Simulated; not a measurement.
# ZrC (Fm-3m): a series of runs, part 2 of 2

Earlier steps stand in the parts before.

## 3. Single point, PBE

The input, input.yaml:

```yaml
crystal:
  lattice:
    - [0.0, 2.365, 2.365]
    - [2.365, 0.0, 2.365]
    - [2.365, 2.365, 0.0]
  atoms:
    - { symbol: Zr, position: [0.5, 0.5, 0.5] }
    - { symbol: C, position: [0.0, 0.0, 0.0] }
hamiltonian:
  xc: pbe
  pseudopotentials: { kind: paw }
kpoints:
  mp_grid: { grid: [10, 10, 10] }
scf:
  occupations: { method: gaussian, width: 0.029 }
output:
  forces: true
  stress: true
  eigenvalues: true
```

Potentials or basis: built-in PAW.

Command:

```
> dft run input.yaml --threads 2 --pin off --max-ram 5632MiB --backend cpu --events-out ev --progress --plain --runs-dir out
```

The program printed:

```text
Warning: RAYON_NUM_THREADS=2 ignored (pool sized by the plan → 2); use --threads N
Engine: dft, aarch64-unknown-linux-gnu
Pseudopotentials: kind: paw
Pseudopotential: Zr, paw, valence charge 12, recommended cutoff 420 eV (normal), Zr.paw
Pseudopotential: C, paw, valence charge 4, recommended cutoff 420 eV (normal), C.paw
Functional definition: PBE
  parameter kappa = 0.804
  parameter beta = 0.06672455060314922
  exchange = pbe_x(kappa = kappa, mu = beta*pi^2/3)
  correlation = pbe_c(beta = beta)
Crystal: 2 atoms, lattice volume = 26.456 Å³
Basis set: ecut = 420 eV, 531 PW (Γ), exchange–correlation on 48×48×48 points (8 copies of the dense FFT grid, shifted against one another)
Bands: 12, of which v1, the nominal top of the filled ones, is band 8 counted from 1 (7 counted from 0)
Symmetry: 48 space group operations
Space group: Fm-3m (ITA 225), of the structure as read, at distance tolerance 3.0e-5 Å
k-points: 47 of 1000
Non-local potential: Zr, projectors of the file, l = 0: 3, l = 1: 2, l = 2: 2, l = 3: 2
Non-local potential: C, projectors of the file, l = 0: 2, l = 1: 2, l = 2: 1
PAW form: soft (Blöchl's): semilocal exchange-correlation on the pseudo side does not see the compensation charge
PAW one-centre angular grid: Zr, 590 points (default); XC on 64 Gauss nodes
PAW one-centre angular grid: C, 110 points (default); XC on 64 Gauss nodes
Initial density: superposition of atomic densities (neutral atoms: chi_scale 0, normalization atom), corrected by the library's trained network
Initial wavefunctions: pseudopotential atomic-orbital guess
Functional: x = pbe(κ = 0.804, μ = 0.2195149727645171), c = pbe(β = 0.06672455060314922)
SCF iter   1: F=—  HF=-4436.490951 eV  |F-HF|=—  |Δ(HF+E_count)|=         —  Δρ=1.58e-3  dr2=6.70e-4  ethr=1.77e-3  ⟨swp⟩=5.2  Hψ=2848  notcnv=0
preconditioner: auto → none  [insulator: Δε(μ)=0.099 eV  Ē_g=17.920 eV  σ=0.029 eV  W_gap=0.98  n_scr=8 (ndim 8)  ℏωp=27.0 eV  f_vac=0.000  D(μ)=0.04/eV (n_scr^D=0)  ε∞_Penn≈3.3]
SCF iter   2: F=—  HF=-4436.490480 eV  |F-HF|=—  |Δ(HF+E_count)|=   4.71e-4  Δρ=5.80e-4  dr2=4.98e-5  ethr=4.19e-6  ⟨swp⟩=2.4  Hψ=1233  notcnv=0
SCF iter   3: F=—  HF=-4436.490490 eV  |F-HF|=—  |Δ(HF+E_count)|=   9.59e-6  Δρ=1.51e-4  dr2=1.74e-6  ethr=3.11e-7  ⟨swp⟩=2.1  Hψ=788  notcnv=0
iter 4 did not close the SCF: its close was put off for the readings that it lacked (scf_convergence_deferred on its scf_iter line)
SCF iter   4: F=-4436.490491 eV  HF=-4436.490491 eV  |F-HF|=6.04e-8  |Δ(HF+E_count)|=   1.58e-6  Δρ=3.04e-5  dr2=7.02e-8  ethr=1.08e-8  ⟨swp⟩=2.4  Hψ=931  notcnv=0
iter 5 did not close the SCF: its close was put off for the readings that it lacked (scf_convergence_deferred on its scf_iter line)
SCF iter   5: F=-4436.490491 eV  HF=-4436.490491 eV  |F-HF|=1.39e-9  |Δ(HF+E_count)|=   7.22e-8  Δρ=5.25e-6  dr2=4.23e-9  ethr=4.39e-10  ⟨swp⟩=2.9  Hψ=968  notcnv=0
SCF iter   6: F=-4436.490491 eV  HF=-4436.490491 eV  |F-HF|=1.82e-12  |Δ(HF+E_count)|=  2.13e-10  Δρ=3.25e-7  dr2=1.08e-11  ethr=2.64e-11  ⟨swp⟩=2.0  Hψ=1769  notcnv=0
SCF 1 converged in 6 iterations: F = -4436.490491 eV  dr2 = 1.08e-11
SCF converged after 6 iterations
Free energy (F): -4436.490491 eV
Harris-Foulkes:  -4436.490491 eV  (|F-HF|=1.82e-12)
Internal energy: -4436.490478 eV  (E = F + TS)
E sigma→0 (E₀):  -4436.490485 eV
Entropy (-TS):   -0.000014 eV (-0.007 meV/atom)
Fermi energy:    14.542731 eV
--- Per-component energies (eV) ---
  E_band       = -54.043205
  E_kinetic    = 421.276622
  E_local      = -604.444799  (includes V_loc(G=0)·N_el)
  E_nonlocal   = 104.313797
  E_hartree    = 181.197130
  E_xc         = -211.039662
  E_vxc        = -252.250196  (∫ρ·V_xc dr)
  E_paw        = -3051.929777  (= ΣΔE_a)
  E_vpaw       = -85.332975  (= ΣTr[D̂ρ^β])
  E_aug_tail   = 0.000038  (compensation charges beyond the density's cutoff)
  E_ewald      = -1275.863827
  E_smearing   = -0.000014  (= −TS)
  E_closure    = -0.000000  (closes the sum)
  Σ components = -4436.490491   (vs F -4436.490491, Δ=0.00e0)
--- Forces (eV/Å), atoms counted from 1 ---
  atom   1  Zr     0.00000000    -0.00000000     0.00000000
  atom   2  C     -0.00000000     0.00000000     0.00000000
  max |Σ_I F_I| component: 3.04e-29 eV/Å
--- Stress (GPa, compression-positive) ---
       -2.957579      -0.000000      -0.000000
       -0.000000      -2.957579      -0.000000
       -0.000000       0.000000      -2.957579
  P = ⅓ Tr σ = -2.9576 GPa (-29.576 kbar)
--- Band table (eV; the first three rows and the last of 47) ---
  k-point 0: bands = ["-33.6202", "-11.3443", "-11.3443", "-11.3443", "3.3091", "15.4803", "15.4803", "15.4803", "15.6388", "15.6388", "15.6388", "17.3089"]
  k-point 1: bands = ["-33.6114", "-11.4258", "-11.3515", "-11.3515", "3.5276", "14.1950", "14.4878", "14.4878", "16.0022", "16.0022", "16.4307", "18.3946"]
  k-point 2: bands = ["-33.5882", "-11.6332", "-11.3703", "-11.3703", "4.1296", "12.6194", "13.3195", "13.3195", "16.6380", "16.6380", "16.9878", "20.2313"]
  k-point 46: bands = ["-33.4962", "-11.8867", "-11.7574", "-11.6284", "5.0724", "12.1619", "12.2436", "12.2544", "16.9286", "18.5868", "20.0869", "21.0022"]
```

It took 0.66 s on 2 threads of Arm Neoverse V1, shared host; peak memory 0.28 GiB.

What came out:

| Item | Value |
| --- | --- |
| Free energy | -4436.4905 eV |
| Pressure | -3.0 GPa |
| Band gap on the k mesh | none (metal or under the smearing width) |

## 4. Single point, PBE

input.yaml: that of step 3 with these lines changed.

```diff
@@ -14,3 +14,3 @@
 scf:
-  occupations: { method: gaussian, width: 0.029 }
+  occupations: { method: gaussian, width: 0.03 }
 output:
```

Potentials or basis: built-in PAW.

Command:

```
> dft run input.yaml --threads 2 --pin off --max-ram 5632MiB --backend cpu --events-out ev --progress --plain --runs-dir out
```

The program printed:

```text
Warning: RAYON_NUM_THREADS=2 ignored (pool sized by the plan → 2); use --threads N
[... 9 set-up lines as earlier in the session ...]
Crystal: 2 atoms, lattice volume = 26.456 Å³
Basis set: ecut = 420 eV, 531 PW (Γ), exchange–correlation on 48×48×48 points (8 copies of the dense FFT grid, shifted against one another)
Bands: 12, of which v1, the nominal top of the filled ones, is band 8 counted from 1 (7 counted from 0)
[... 2 set-up lines as earlier in the session ...]
k-points: 47 of 1000
[... 1 set-up line as earlier in the session ...]
[... 25 lines left out ...]
--- Per-component energies (eV) ---
  E_band       = -54.043246
  E_kinetic    = 421.276663
  E_local      = -604.444746  (includes V_loc(G=0)·N_el)
  E_nonlocal   = 104.313754
  E_hartree    = 181.197086
  E_xc         = -211.039672
  E_vxc        = -252.250208  (∫ρ·V_xc dr)
  E_paw        = -3051.929772  (= ΣΔE_a)
  E_vpaw       = -85.332969  (= ΣTr[D̂ρ^β])
  E_aug_tail   = 0.000038  (compensation charges beyond the density's cutoff)
  E_ewald      = -1275.863827
  E_smearing   = -0.000017  (= −TS)
  E_closure    = 0.000000  (closes the sum)
  Σ components = -4436.490492   (vs F -4436.490492, Δ=0.00e0)
--- Forces (eV/Å), atoms counted from 1 ---
  atom   1  Zr     0.00000000    -0.00000000     0.00000000
  atom   2  C     -0.00000000     0.00000000     0.00000000
  max |Σ_I F_I| component: 2.78e-29 eV/Å
--- Stress (GPa, compression-positive) ---
       -2.957293       0.000000      -0.000000
        0.000000      -2.957293       0.000000
        0.000000      -0.000000      -2.957293
  P = ⅓ Tr σ = -2.9573 GPa (-29.573 kbar)
--- Band table (eV; the first three rows and the last of 47) ---
  k-point 0: bands = ["-33.6202", "-11.3443", "-11.3443", "-11.3443", "3.3091", "15.4803", "15.4803", "15.4803", "15.6388", "15.6388", "15.6388", "17.3089"]
  k-point 1: bands = ["-33.6114", "-11.4258", "-11.3515", "-11.3515", "3.5276", "14.1950", "14.4878", "14.4878", "16.0022", "16.0022", "16.4307", "18.3946"]
  k-point 2: bands = ["-33.5882", "-11.6332", "-11.3703", "-11.3703", "4.1296", "12.6194", "13.3195", "13.3195", "16.6380", "16.6380", "16.9878", "20.2313"]
  k-point 46: bands = ["-33.4962", "-11.8867", "-11.7574", "-11.6284", "5.0724", "12.1619", "12.2436", "12.2544", "16.9286", "18.5868", "20.0869", "21.0022"]
```

It took 0.66 s on 2 threads of Arm Neoverse V1, shared host; peak memory 0.28 GiB.

What came out:

* Free energy: -4436.4905 eV
* Pressure: -3.0 GPa
* Band gap on the k mesh: none (metal or under the smearing width)

## 5. Summary

```csv
task,level,cell,smearing,gap on the mesh (eV),pressure (GPa)
relaxation of cell and atoms,BLYP+D4,relaxed,fermi-dirac 0.05 eV,none,0.0
single point,PBE,as given,gaussian 0.029 eV,none,-3.0
single point,PBE,as given,gaussian 0.03 eV,none,-3.0
```

Alike in all rows: potentials or basis built-in PAW; no spin polarisation; k mesh 10 × 10 × 10; cutoff (eV) 420.

Caveats: the plane-wave basis is chosen anew once the cell has moved, so the energies of steps on either side of that aren't comparable (some runs); pairwise dispersion overbinds metals, which lowers pressure and volume (some runs); the PAW data sets come from PBE, with cores solved anew for the run's functional, which leaves a small shift of forces and pressure (some runs).

Absolute energies hang on the potentials; compare differences alone.
